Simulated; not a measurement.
# ZrH₂ (I4/mmm): electronic heat capacity and spin susceptibility from the density of states

Level of theory: DFT PBE, scalar-relativistic, plane waves, PAW.

Plane waves to 420 eV, a k mesh through Γ of 16×16×16 on the computed 3-atom cell and Gaussian smearing (0.10 eV); no spin polarisation.

Relaxed cell: I4/mmm, a = 3.535 Å, b = 3.535 Å, c = 4.417 Å, α = 90.00°, β = 90.00°, γ = 90.00°, 3 atoms in the primitive cell. Whether it is the stable form of this composition wasn't checked.

The density of states at the Fermi level is 0.563 states/eV in the cell of 3 atoms (1 formula unit; both spins, tetrahedra on a 24×24×24 mesh).

What Sommerfeld coefficient and Pauli susceptibility does this give?

Per formula unit N(E_F) = 0.563 states/eV. γ = (π²/3) k_B² N(E_F) N_A = 2.357 mJ/(mol K²) per state/eV, so γ = 1.3 mJ/(mol K²), a mole of formula units. χ_P = μ_B² N(E_F) N_A = 3.23×10⁻⁵ emu/mol per state/eV gives 1.8×10⁻⁵ emu/mol. This is the bare band result: a measured γ of the same phase is as a rule larger by a factor 1 + λ from phonons and spin fluctuations, the spin part of χ is larger by the Stoner factor, and a measured χ also holds orbital and core terms. N(E_F) at one energy is sensitive to the mesh where the density of states has sharp peaks.

Time and hardware: the PBE single point behind this (3 atoms in its input) took 33 s on one thread (processor not recorded). The program was a development build.
